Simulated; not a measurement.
## Cu₂O (Pn-3m), random displacements

Theory: DFT PBE, scalar-relativistic, plane waves, PAW. The runs took a 420 eV cutoff, a Γ-centred 8×8×8 mesh and Gaussian smearing (0.05 eV). No spin polarisation. Energies are free energies at this smearing, counted from the undisturbed cell; pressure is positive in compression.

Reference structure (relaxed at this level):

```
Cu O
1.0
     4.29824    0.00000    0.00000
     0.00000    4.29824    0.00000
     0.00000    0.00000    4.29824
Cu O
4 2
Direct
  0.25000 0.25000 0.25000
  0.25000 0.75000 0.75000
  0.75000 0.75000 0.25000
  0.75000 0.25000 0.75000
  0.00000 0.00000 0.00000
  0.50000 0.50000 0.50000
```

After a displacement of all atoms with no net shift and a strain of the cell, the run gives ΔE = 44.9 meV/atom; stress (xx, yy, zz, yz, xz, xy; compression positive) (0.22, 0.08, -0.86, 0.70, 1.92, -0.26) GPa; gap on the mesh 0.38 eV.

| atom | Fx (eV/Å) | Fy | Fz |
| --- | --- | --- | --- |
| Cu1 | 0.730 | 0.601 | 0.609 |
| Cu2 | -0.356 | 0.457 | 0.636 |
| Cu3 | -0.242 | -0.585 | 0.500 |
| Cu4 | 1.482 | -1.307 | 1.513 |
| O5 | -0.924 | -0.214 | -1.692 |
| O6 | -0.689 | 1.047 | -1.565 |

Which displacements (Å, in the unstrained cell) and strain were applied?

```
atom ux uy uz
 Cu1  -0.05  -0.03   0.05
 Cu2   0.03  -0.02  -0.04
 Cu3  -0.05   0.09  -0.02
 Cu4  -0.02  -0.01  -0.08
  O5   0.09   0.00   0.07
  O6   0.00  -0.04   0.01
```
Strain (Voigt, engineering shear): (-0.0120, 0.0013, 0.0246, 0.0163, -0.0002, 0.0161).

Cost: 1 run of about 3.1 core-minutes, on Intel Xeon Processor @ 2.50GHz (Skylake/Cascade Lake) (shared hosts).